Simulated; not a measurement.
# ZnO (zincite) (P6_3mc): settings compared

One crystal, ZnO (zincite), is run at these levels: PBE, LDA, PBEsol; tasks: band structure.

Everything below comes from runs of the program. Logs are shortened: lines on timing, memory, paths and dates and some standing lists are left out, and cuts for length are marked.

**Measured values to compare with.**

From “Electronic structure of alkaline earth and post-transition metal oxides”, 2009, arxiv:0908.1581, for a bulk crystal of ZnO: band gap 3.37 eV.

The runs below are set against these values where they give the same quantity.

## 1. The structure

Symmetry: P6_3mc, No. 186, hexagonal system. The conventional cell has a = 3.249 Å, b = 3.249 Å, c = 5.206 Å, α = 90.00°, β = 90.00°, γ = 120.00°. Zn (site symmetry 3m) has 4 O at 1.97 to 1.98 Å as nearest neighbours. O (site symmetry 3m) is surrounded by 4 Zn at 1.97 to 1.98 Å.

## 2. Band structure, PBE

input.yaml

```yaml
crystal:
  lattice:
    - [3.249308, 0.0, 0.0]
    - [-1.624654, 2.8139832727, 0.0]
    - [0.0, 0.0, 5.205709]
  atoms:
    - { symbol: Zn, position: [0.6666666667, 0.3333333333, 0.0] }
    - { symbol: Zn, position: [0.3333333333, 0.6666666667, 0.5] }
    - { symbol: O, position: [0.3333333333, 0.6666666667, 0.87901] }
    - { symbol: O, position: [0.6666666667, 0.3333333333, 0.37901] }
kpoints:
  mp_grid: { grid: [9, 9, 5] }
  band_path:
    path:
      - [0.0, 0.0, 0.0]
      - [0.5, 0.0, 0.0]
      - [0.3333333333, 0.3333333333, 0.0]
      - [0.0, 0.0, 0.0]
      - [0.0, 0.0, 0.5]
      - [0.5, 0.0, 0.5]
      - [0.3333333333, 0.3333333333, 0.5]
      - [0.0, 0.0, 0.5]
    npoints: 10
scf:
  occupations: { method: fermi_dirac, width: 0.05 }
hamiltonian:
  xc: pbe
  pseudopotentials: { kind: all_electron, lapw: { basis_error: 0.002 } }
output:
  forces: true
  stress: true
  eigenvalues: true
```

Potentials or basis: all-electron LAPW, scalar-relativistic.

Started as:

```
> dft run input.yaml --threads 2 --pin off --max-ram 6144MiB --backend cpu --events-out ev --progress --plain --runs-dir out
```

The program printed:

```text
Warning: RAYON_NUM_THREADS=2 ignored (pool sized by the plan → 2); use --threads N
LAPW: plane waves up to 10.205 Å⁻¹, error target 2.0e-3 eV per atom; small_component_spin mean_spin; O in spheres of 0.884 Å, 8 of its electrons in bands, Dirac shells []; Zn in spheres of 1.089 Å, 20 of its electrons in bands, Dirac shells [] (how accurate: hamiltonian.pseudopotentials.lapw.basis_error, Limitations)
Engine: dft, aarch64-unknown-linux-gnu
Pseudopotentials: kind: all_electron
Pseudopotential: Zn, LAPW, valence charge 20, lapw/all_electron/scalar/gaussian/Zn, Koelling and Harmon's equation, gaussian nucleus
Pseudopotential: O, LAPW, valence charge 8, lapw/all_electron/scalar/gaussian/O, Koelling and Harmon's equation, gaussian nucleus
Functional definition: PBE
  parameter kappa = 0.804
  parameter beta = 0.06672455060314922
  exchange = pbe_x(kappa = kappa, mu = beta*pi^2/3)
  correlation = pbe_c(beta = beta)
Crystal: 4 atoms, lattice volume = 47.598 Å³
Basis set: ecut = 396.7638187829303 eV, 845 PW (Γ), exchange–correlation at level 2
Bands: 34, of which v1, the nominal top of the filled ones, is band 28 counted from 1 (27 counted from 0)
Symmetry: 12 space group operations
Space group: P63mc (ITA 186), of the structure as read, at distance tolerance 3.6e-5 Å
k-points: 36 of 405 (time reversal used)
Non-local potential: Zn, projectors of the file, none
Non-local potential: O, projectors of the file, none
Initial density: superposition of atomic densities (chi_scale 0.1, normalization cell, long waves kept (reshape's long-wave potential 0.00 eV rms))
Initial wavefunctions: plane waves of lowest kinetic energy (no species holds an atomic orbital)
Functional: x = pbe(κ = 0.804, μ = 0.2195149727645171), c = pbe(β = 0.06672455060314922)
iter 1 solved again at ethr=1.30e-2 eV; its pass at ethr=1.00e-1 eV (dr2=7.29e0 eV) is discarded
SCF iter   1: F=—  HF=-101846.754020 eV  |F-HF|=—  |Δ(HF+E_count)|=         —  Δρ=1.12e-1  dr2=7.29e0  ethr=1.30e-2  ⟨swp⟩=2.0  Hψ=7695  notcnv=0
preconditioner: auto → Resta (q_TF=auto, 2.803 Å⁻¹)  ε∞=6.2  [insulator: Δε(μ)=1.643 eV  Ē_g=14.110 eV  σ=0.050 eV  W_gap=1.00  n_scr=22 (ndim 8)  ℏωp=32.3 eV  f_vac=0.040  D(μ)=0.00/eV (n_scr^D=0)  ε∞_Penn≈6.2]
iter 2 solved again at ethr=3.07e-4 eV; its pass at ethr=1.30e-2 eV (dr2=1.72e-1 eV) is discarded
SCF iter   2: F=—  HF=-101843.743826 eV  |F-HF|=—  |Δ(HF+E_count)|=    3.01e0  Δρ=2.27e-2  dr2=1.71e-1  ethr=3.07e-4  ⟨swp⟩=2.0  Hψ=6476  notcnv=0
SCF iter   3: F=—  HF=-101843.609530 eV  |F-HF|=—  |Δ(HF+E_count)|=   1.34e-1  Δρ=2.61e-2  dr2=4.52e-1  ethr=3.05e-4  ⟨swp⟩=3.0  Hψ=3853  notcnv=0
SCF iter   4: F=—  HF=-101843.658583 eV  |F-HF|=—  |Δ(HF+E_count)|=         —  Δρ=7.77e-3  dr2=3.64e-2  ethr=3.05e-4  ⟨swp⟩=2.9  Hψ=3807  notcnv=0
the basis was enlarged: its passes take 221.5 KiB over the memory plan, 2 of 2 planned eigensolver slots
SCF iter   5: F=—  HF=-101843.549678 eV  |F-HF|=—  |Δ(HF+E_count)|=   1.09e-1  Δρ=3.99e-3  dr2=4.93e-3  ethr=6.49e-5  ⟨swp⟩=3.0  Hψ=3839  notcnv=0
SCF iter   6: F=—  HF=-101843.543614 eV  |F-HF|=—  |Δ(HF+E_count)|=   6.06e-3  Δρ=7.61e-4  dr2=3.83e-4  ethr=8.80e-6  ⟨swp⟩=3.0  Hψ=3873  notcnv=0
SCF iter   7: F=—  HF=-101843.544072 eV  |F-HF|=—  |Δ(HF+E_count)|=   4.57e-4  Δρ=1.86e-4  dr2=2.17e-5  ethr=6.84e-7  ⟨swp⟩=3.0  Hψ=3789  notcnv=0
SCF iter   8: F=—  HF=-101843.544099 eV  |F-HF|=—  |Δ(HF+E_count)|=   2.72e-5  Δρ=5.37e-5  dr2=1.78e-6  ethr=3.87e-8  ⟨swp⟩=3.0  Hψ=3901  notcnv=0
SCF iter   9: F=-101843.544099 eV  HF=-101843.544099 eV  |F-HF|=3.26e-8  |Δ(HF+E_count)|=   1.09e-7  Δρ=1.15e-5  dr2=6.98e-8  ethr=3.18e-9  ⟨swp⟩=3.0  Hψ=3707  notcnv=0
SCF 1 converged in 9 iterations: F = -101843.544099 eV  dr2 = 6.98e-8
NSCF: frozen V_eff on 71 k-points
SCF converged after 9 iterations
Free energy (F): -101843.544099 eV
Harris-Foulkes:  -101843.544099 eV  (|F-HF|=3.26e-8)
Internal energy: -101843.544096 eV  (E = F + TS)
E sigma→0 (E₀):  -101843.544097 eV
Entropy (-TS):   -0.000003 eV (-0.001 meV/atom)
Fermi energy:    9.512339 eV
--- Per-component energies (eV) ---
  E_band       = -3131.581709
  E_kinetic    = 103639.050761
  E_xc         = -4368.619594
  E_electrostatic = -201113.975263  (all electrons and nuclei)
  E_smearing   = -0.000003  (= −TS)
  E_closure    = 0.000000  (closes the sum)
  E_atoms      = -101825.636818  (free atoms, spherical and without spin; not in F)
  Σ components = -101843.544099   (vs F -101843.544099, Δ=0.00e0)
  Basis errors (estimates in eV, not in F): energy 9.0e-4 per atom: plane waves 8.1e-4 (4.9e-4 summed), levels above the bands 7.6e-100, relativity 1.3e-7, radial functions 8.4e-5, core shells 1.2e-9; eigenvalues (radial functions only) 1.0e-5; not estimated: angular momenta, meshes, grids; target (lapw.basis_error) 2.0e-3; muffin-tin radii O 0.884 Å, Zn 1.089 Å
--- Forces (eV/Å), atoms counted from 1 ---
  atom   1  Zn    -0.00000000    -0.00000000    -0.06960219
  atom   2  Zn    -0.00000000     0.00000000    -0.06960219
  atom   3  O      0.00000000     0.00000000     0.06958586
  atom   4  O      0.00000000    -0.00000000     0.06958586
  max |Σ_I F_I| component: 3.27e-5 eV/Å
--- Stress (GPa, compression-positive) ---
        4.254724       0.000000       0.000000
        0.000000       4.254724       0.000000
        0.000000       0.000000       5.950268
  P = ⅓ Tr σ = 4.8199 GPa (48.199 kbar)
--- Band table (eV; the first three rows and the last of 36) ---
  k-point 0: bands = ["-495.8223", "-495.8223", "-114.3625", "-114.3623", "-68.5560", "-68.5528", "-68.5509", "-68.5509", "-68.5504", "-68.5504", "-8.9970", "-8.2650", "3.3614", "3.3614", "3.4003", "3.4641", "3.5582", "3.5582", "4.5224", "4.5224", "4.7359", "4.7359", "5.0065", "8.2541", "8.2541", "8.9905", "9.0615", "9.0615", "9.8823", "14.3061", "17.3415", "21.9457", "21.9457", "23.2028"]
  k-point 1: bands = ["-495.8223", "-495.8223", "-114.3624", "-114.3623", "-68.5557", "-68.5531", "-68.5509", "-68.5509", "-68.5504", "-68.5504", "-8.9305", "-8.3384", "3.3000", "3.3292", "3.3714", "3.3714", "3.5296", "3.5296", "4.5503", "4.5503", "4.7241", "4.7241", "5.4478", "8.2806", "8.3328", "8.3328", "8.9863", "8.9863", "10.7180", "13.9741", "17.6417", "21.9409", "21.9531", "21.9531"]
  k-point 2: bands = ["-495.8223", "-495.8223", "-114.3624", "-114.3623", "-68.5549", "-68.5539", "-68.5507", "-68.5507", "-68.5506", "-68.5506", "-8.7530", "-8.5269", "3.1503", "3.1926", "3.4059", "3.4059", "3.4657", "3.4657", "4.6164", "4.6164", "4.6834", "4.6834", "6.3440", "7.3217", "8.5375", "8.5375", "8.7873", "8.7873", "11.9440", "13.1077", "18.5342", "20.0236", "22.0771", "22.0771"]
  k-point 35: bands = ["-495.8223", "-495.8223", "-114.3623", "-114.3623", "-68.5545", "-68.5545", "-68.5522", "-68.5519", "-68.5519", "-68.5519", "-8.1382", "-8.1382", "3.3658", "3.3658", "3.4825", "3.6862", "4.1231", "4.1231", "4.5145", "4.5511", "5.0217", "5.0217", "5.3801", "5.3801", "6.0859", "6.6858", "7.7772", "7.7772", "17.0182", "17.0356", "17.0356", "17.1428", "18.1023", "18.1023"]
```

It took 31 s on 2 threads of Arm Neoverse V2, shared host; peak memory 0.38 GiB.

Results:

| Property | Result |
| --- | --- |
| Free energy | -101843.5441 eV |
| Pressure | 4.8 GPa |
| Largest force | 0.070 eV/Å |
| Band gap on the k mesh | 0.82 eV, direct |
| Band gap along the path | 0.82 eV, direct |

Forces in eV/Å, atoms in the order of the input:
```
Zn   0.000  0.000 -0.070
Zn   0.000  0.000 -0.070
O    0.000  0.000  0.070
O    0.000  0.000  0.070
```

Levels at the corners of the path, in eV from the valence-band top:
```
point  band 25  band 26  band 27  band 28  band 29  band 30  band 31  band 32
    Γ    -0.81    -0.07     0.00     0.00     0.82     5.24     8.28    12.88
    M    -2.82    -2.27    -1.28    -0.82     5.80     6.89     7.65     8.51
    K    -3.52    -1.91    -1.91    -1.70     7.71     7.71     7.71     8.16
    Γ    -0.81    -0.07     0.00     0.00     0.82     5.24     8.28    12.88
    A    -0.40    -0.40    -0.40    -0.40     3.49     3.49    10.14    10.14
    L    -1.50    -1.50    -1.35    -1.35     5.75     5.75     8.45     8.45
    H    -2.67    -2.67    -1.22    -1.22     8.03     8.03     8.05     8.05
    A    -0.40    -0.40    -0.40    -0.40     3.49     3.49    10.14    10.14
```

## 3. Band structure, LDA

Changes to input.yaml since step 2:

```diff
@@ -26,3 +26,3 @@
 hamiltonian:
-  xc: pbe
+  xc: lda
   pseudopotentials: { kind: all_electron, lapw: { basis_error: 0.002 } }
```

Potentials or basis: all-electron LAPW, scalar-relativistic.

Started as:

```
> dft run input.yaml --threads 2 --pin off --max-ram 6144MiB --backend cpu --events-out ev --progress --plain --runs-dir out
```

The program printed:

```text
Warning: RAYON_NUM_THREADS=2 ignored (pool sized by the plan → 2); use --threads N
LAPW: plane waves up to 10.203 Å⁻¹, error target 2.0e-3 eV per atom; small_component_spin mean_spin; O in spheres of 0.884 Å, 8 of its electrons in bands, Dirac shells []; Zn in spheres of 1.089 Å, 20 of its electrons in bands, Dirac shells [] (how accurate: hamiltonian.pseudopotentials.lapw.basis_error, Limitations)
[... 4 set-up lines as earlier in the session ...]
Functional definition: SPW92
  exchange = slater_x
  correlation = pw_c
Crystal: 4 atoms, lattice volume = 47.598 Å³
Basis set: ecut = 396.5973341769792 eV, 845 PW (Γ), exchange–correlation at level 2
Bands: 34, of which v1, the nominal top of the filled ones, is band 28 counted from 1 (27 counted from 0)
[... 1 set-up line as earlier in the session ...]
[... 35 lines left out ...]
  E_closure    = 0.000000  (closes the sum)
  E_atoms      = -101652.898813  (free atoms, spherical and without spin; not in F)
  Σ components = -101674.088883   (vs F -101674.088883, Δ=0.00e0)
  Basis errors (estimates in eV, not in F): energy 8.9e-4 per atom: plane waves 8.3e-4 (5.0e-4 summed), levels above the bands 1.6e-98, relativity 6.1e-9, radial functions 5.8e-5, core shells 2.1e-9; eigenvalues (radial functions only) 1.0e-5; not estimated: angular momenta, meshes, grids; target (lapw.basis_error) 2.0e-3; muffin-tin radii O 0.884 Å, Zn 1.089 Å
--- Forces (eV/Å), atoms counted from 1 ---
  atom   1  Zn     0.00000000    -0.00000000    -0.05173483
  atom   2  Zn     0.00000000     0.00000000    -0.05173483
  atom   3  O      0.00000000     0.00000000     0.05173270
  atom   4  O     -0.00000000    -0.00000000     0.05173270
  max |Σ_I F_I| component: 4.27e-6 eV/Å
--- Stress (GPa, compression-positive) ---
       -7.627519      -0.000000       0.000000
       -0.000000      -7.627519      -0.000000
        0.000000      -0.000000      -5.899347
  P = ⅓ Tr σ = -7.0515 GPa (-70.515 kbar)
--- Band table (eV; the first three rows and the last of 36) ---
  k-point 0: bands = ["-492.3569", "-492.3569", "-113.9828", "-113.9826", "-68.6389", "-68.6355", "-68.6338", "-68.6338", "-68.6332", "-68.6332", "-9.1715", "-8.3947", "2.8498", "2.8498", "2.8873", "2.9449", "3.0449", "3.0449", "4.0012", "4.0012", "4.2181", "4.2181", "4.4986", "7.8018", "7.8018", "8.5469", "8.6184", "8.6184", "9.3649", "13.7093", "16.7514", "21.2855", "21.2855", "22.5268"]
  k-point 1: bands = ["-492.3569", "-492.3569", "-113.9827", "-113.9826", "-68.6385", "-68.6358", "-68.6337", "-68.6337", "-68.6332", "-68.6332", "-9.1013", "-8.4729", "2.7789", "2.8151", "2.8595", "2.8595", "3.0164", "3.0164", "4.0297", "4.0297", "4.2062", "4.2062", "4.9485", "7.8180", "7.8812", "7.8812", "8.5422", "8.5422", "10.2123", "13.3954", "17.0349", "21.2735", "21.2950", "21.2950"]
  k-point 2: bands = ["-492.3569", "-492.3569", "-113.9827", "-113.9826", "-68.6377", "-68.6367", "-68.6336", "-68.6336", "-68.6334", "-68.6334", "-8.9136", "-8.6737", "2.6299", "2.6756", "2.8933", "2.8933", "2.9527", "2.9527", "4.0969", "4.0969", "4.1650", "4.1650", "5.8600", "6.8504", "8.0881", "8.0881", "8.3407", "8.3407", "11.4239", "12.5613", "17.8990", "19.3679", "21.4221", "21.4221"]
  k-point 35: bands = ["-492.3569", "-492.3569", "-113.9826", "-113.9826", "-68.6374", "-68.6374", "-68.6351", "-68.6348", "-68.6348", "-68.6348", "-8.2592", "-8.2592", "2.8458", "2.8458", "2.9659", "3.1711", "3.6101", "3.6101", "3.9909", "4.0286", "4.5149", "4.5149", "4.8735", "4.8735", "5.5883", "6.1977", "7.3205", "7.3205", "16.4071", "16.4414", "16.4414", "16.5376", "17.4958", "17.4958"]
```

bands.tsv:

```text
# k_distance	band_0	band_1	band_2	band_3	band_4	band_5	band_6	band_7	band_8	band_9	band_10	band_11	band_12	band_13	band_14	band_15	band_16	band_17	band_18	band_19	band_20	band_21	band_22	band_23	band_24	band_25	band_26	band_27	band_28	band_29	band_30	band_31	band_32	band_33
[... 83 lines left out ...]
6.703733	-501.388569	-501.388569	-123.014382	-123.014382	-77.668909	-77.668909	-77.665206	-77.665206	-77.665206	-77.665206	-17.826473	-17.826473	-6.400248	-6.400248	-6.111236	-6.111236	-6.111236	-6.111236	-4.898584	-4.898584	-4.898584	-4.898584	-2.675619	-2.675619	-0.816861	-0.816861	-0.816861	-0.816861	2.984422	2.984422	9.528008	9.528008	12.540210	12.540210
```

It took 29 s on 2 threads of Arm Neoverse V2, shared host; peak memory 0.38 GiB.

What came out:

```
Free energy             : -101674.0889 eV
Pressure                : -7.1 GPa
Largest force           : 0.052 eV/Å
Band gap on the k mesh  : 0.75 eV, direct
Band gap along the path : 0.75 eV, direct
```

Forces in eV/Å, atoms in the order of the input:
```
Zn   0.000  0.000 -0.052
Zn   0.000  0.000 -0.052
O    0.000  0.000  0.052
O    0.000  0.000  0.052
```

Stress tensor (GPa, compression positive):
```
-7.63  0.00  0.00
 0.00 -7.63  0.00
 0.00  0.00 -5.90
```

Levels at the corners of the path, in eV from the valence-band top:
```
point  band 25  band 26  band 27  band 28  band 29  band 30  band 31  band 32
    Γ    -0.82    -0.07     0.00     0.00     0.75     5.09     8.13    12.67
    M    -2.87    -2.30    -1.30    -0.83     5.68     6.72     7.48     8.34
    K    -3.57    -1.94    -1.94    -1.73     7.53     7.57     7.57     8.00
    Γ    -0.82    -0.07     0.00     0.00     0.75     5.09     8.13    12.67
    A    -0.40    -0.40    -0.40    -0.40     3.40     3.40     9.94     9.94
    L    -1.52    -1.52    -1.36    -1.36     5.60     5.60     8.29     8.29
    H    -2.72    -2.72    -1.23    -1.23     7.86     7.86     7.90     7.90
    A    -0.40    -0.40    -0.40    -0.40     3.40     3.40     9.94     9.94
```

[end of part 1 of 2]
